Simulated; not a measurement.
# Bands of LaOF

```
La O F
1.0
     4.08470    0.00000    0.00000
     0.00000    4.08470    0.00000
     0.00000    0.00000    5.82950
La O F
2 2 2
Direct
  0.50000 0.00000 0.78490
  0.00000 0.50000 0.21510
  0.00000 0.00000 0.00000
  0.50000 0.50000 0.00000
  0.00000 0.00000 0.50000
  0.50000 0.50000 0.50000
```

Atom numbers follow the list: La1, La2, O3, O4, F5, F6.

The conventional cell has a = 4.085 Å, b = 4.085 Å, c = 5.830 Å, α = 90.00°, β = 90.00°, γ = 90.00°. Around La (atom 1) lie 4 O at 2.40 Å and 4 F at 2.63 Å. O (atom 3) has 4 La at 2.40 Å as nearest neighbours. F (atom 5) is surrounded by 4 La at 2.63 Å and 4 F at 2.89 Å and 2 O at 2.91 Å.

The cell is COD entry 7037053, as deposited and not checked against the literature; nothing was relaxed.

No spin–orbit coupling, which matters for the heavy atoms here.

Computed with DFT, PBE, all-electron LAPW, scalar-relativistic.

The runs use a Γ-centred 6×6×4 k mesh, Fermi–Dirac smearing of 0.02 eV, basis error target 1 meV/atom, no spin polarisation.

Points in fractions of the reciprocal vectors of this cell: Γ (0, 0, 0), X (0, 0.5, 0), M (0.5, 0.5, 0), Z (0, 0, 0.5), R (0, 0.5, 0.5), A (0.5, 0.5, 0.5). The path joins them by straight lines in the order Γ–X–M–Γ–Z–R–A–Z–X; legs that retrace an earlier one aren't tabulated. Energies are in eV from the top of the valence band.

Metal or insulator at this level of theory?

An insulator or semiconductor: gap 4.61 eV, indirect from the line A (0.5, 0.5, 0.5)–Z (0, 0, 0.5) to A (0.5, 0.5, 0.5).

Tabulate bands 40 to 45, counted from the lowest band of the run, along the path.


```json
{"k (1/Å)": "0.00", "point": "Γ", "band 40": "-1.13", "band 41": "-0.34", "band 42": "-0.34", "band 43": "4.92", "band 44": "5.01", "band 45": "5.02"}
{"k (1/Å)": "0.19", "point": "", "band 40": "-1.14", "band 41": "-0.45", "band 42": "-0.35", "band 43": "4.94", "band 44": "5.05", "band 45": "5.06"}
{"k (1/Å)": "0.38", "point": "", "band 40": "-1.03", "band 41": "-0.72", "band 42": "-0.33", "band 43": "4.82", "band 44": "5.15", "band 45": "5.15"}
{"k (1/Å)": "0.58", "point": "", "band 40": "-1.02", "band 41": "-0.71", "band 42": "-0.31", "band 43": "4.76", "band 44": "5.08", "band 45": "5.24"}
{"k (1/Å)": "0.77", "point": "X", "band 40": "-1.24", "band 41": "-0.42", "band 42": "-0.42", "band 43": "4.87", "band 44": "4.87", "band 45": "5.31"}
{"k (1/Å)": "0.96", "point": "", "band 40": "-1.19", "band 41": "-0.37", "band 42": "-0.37", "band 43": "4.86", "band 44": "4.86", "band 45": "5.23"}
{"k (1/Å)": "1.15", "point": "", "band 40": "-0.99", "band 41": "-0.29", "band 42": "-0.29", "band 43": "4.84", "band 44": "4.84", "band 45": "5.15"}
{"k (1/Å)": "1.35", "point": "", "band 40": "-0.72", "band 41": "-0.27", "band 42": "-0.27", "band 43": "4.80", "band 44": "4.80", "band 45": "5.10"}
{"k (1/Å)": "1.54", "point": "M", "band 40": "-0.54", "band 41": "-0.32", "band 42": "-0.32", "band 43": "4.78", "band 44": "4.78", "band 45": "5.08"}
{"k (1/Å)": "1.81", "point": "", "band 40": "-0.79", "band 41": "-0.50", "band 42": "-0.10", "band 43": "4.71", "band 44": "4.96", "band 45": "5.09"}
{"k (1/Å)": "2.08", "point": "", "band 40": "-1.07", "band 41": "-0.88", "band 42": "-0.08", "band 43": "4.73", "band 44": "5.11", "band 45": "5.18"}
{"k (1/Å)": "2.35", "point": "", "band 40": "-1.13", "band 41": "-0.65", "band 42": "-0.24", "band 43": "4.89", "band 44": "5.08", "band 45": "5.12"}
{"k (1/Å)": "2.63", "point": "Γ", "band 40": "-1.13", "band 41": "-0.34", "band 42": "-0.34", "band 43": "4.92", "band 44": "5.01", "band 45": "5.02"}
{"k (1/Å)": "2.76", "point": "", "band 40": "-1.22", "band 41": "-0.32", "band 42": "-0.32", "band 43": "4.90", "band 44": "5.02", "band 45": "5.11"}
{"k (1/Å)": "2.90", "point": "", "band 40": "-1.42", "band 41": "-0.27", "band 42": "-0.27", "band 43": "4.93", "band 44": "5.03", "band 45": "5.22"}
{"k (1/Å)": "3.03", "point": "", "band 40": "-1.44", "band 41": "-0.23", "band 42": "-0.23", "band 43": "4.97", "band 44": "5.04", "band 45": "5.27"}
{"k (1/Å)": "3.16", "point": "Z", "band 40": "-1.44", "band 41": "-0.21", "band 42": "-0.21", "band 43": "4.99", "band 44": "5.05", "band 45": "5.29"}
{"k (1/Å)": "3.36", "point": "", "band 40": "-1.42", "band 41": "-0.31", "band 42": "-0.21", "band 43": "4.99", "band 44": "5.08", "band 45": "5.24"}
{"k (1/Å)": "3.55", "point": "", "band 40": "-1.36", "band 41": "-0.56", "band 42": "-0.22", "band 43": "4.97", "band 44": "5.09", "band 45": "5.15"}
{"k (1/Å)": "3.74", "point": "", "band 40": "-1.04", "band 41": "-0.84", "band 42": "-0.31", "band 43": "4.93", "band 44": "4.95", "band 45": "5.22"}
{"k (1/Å)": "3.93", "point": "R", "band 40": "-1.08", "band 41": "-0.58", "band 42": "-0.58", "band 43": "4.90", "band 44": "4.90", "band 45": "5.26"}
{"k (1/Å)": "4.13", "point": "", "band 40": "-1.14", "band 41": "-0.47", "band 42": "-0.47", "band 43": "4.86", "band 44": "4.86", "band 45": "5.25"}
{"k (1/Å)": "4.32", "point": "", "band 40": "-0.98", "band 41": "-0.32", "band 42": "-0.32", "band 43": "4.74", "band 44": "4.74", "band 45": "5.22"}
{"k (1/Å)": "4.51", "point": "", "band 40": "-0.73", "band 41": "-0.29", "band 42": "-0.29", "band 43": "4.64", "band 44": "4.64", "band 45": "5.19"}
{"k (1/Å)": "4.70", "point": "A", "band 40": "-0.55", "band 41": "-0.35", "band 42": "-0.35", "band 43": "4.61", "band 44": "4.61", "band 45": "5.17"}
{"k (1/Å)": "4.97", "point": "", "band 40": "-0.68", "band 41": "-0.58", "band 42": "-0.09", "band 43": "4.62", "band 44": "4.72", "band 45": "5.18"}
{"k (1/Å)": "5.25", "point": "", "band 40": "-1.05", "band 41": "-0.99", "band 42": "0.00", "band 43": "4.85", "band 44": "4.90", "band 45": "5.18"}
{"k (1/Å)": "5.52", "point": "", "band 40": "-1.30", "band 41": "-0.49", "band 42": "-0.12", "band 43": "4.98", "band 44": "5.11", "band 45": "5.18"}
{"k (1/Å)": "5.79", "point": "Z", "band 40": "-1.44", "band 41": "-0.21", "band 42": "-0.21", "band 43": "4.99", "band 44": "5.05", "band 45": "5.29"}
{"k (1/Å)": "6.03", "point": "", "band 40": "-1.42", "band 41": "-0.33", "band 42": "-0.23", "band 43": "4.97", "band 44": "5.08", "band 45": "5.24"}
{"k (1/Å)": "6.26", "point": "", "band 40": "-1.24", "band 41": "-0.63", "band 42": "-0.26", "band 43": "4.87", "band 44": "5.15", "band 45": "5.16"}
{"k (1/Å)": "6.50", "point": "", "band 40": "-0.99", "band 41": "-0.76", "band 42": "-0.30", "band 43": "4.78", "band 44": "5.07", "band 45": "5.24"}
{"k (1/Å)": "6.73", "point": "X", "band 40": "-1.24", "band 41": "-0.42", "band 42": "-0.42", "band 43": "4.87", "band 44": "4.87", "band 45": "5.31"}
```

Kohn–Sham gaps of semilocal functionals usually fall short of measured ones.

The run behind this (6 atoms in its input) needed 29 s of wall time on 2 threads (processor not recorded). The program was a development build.
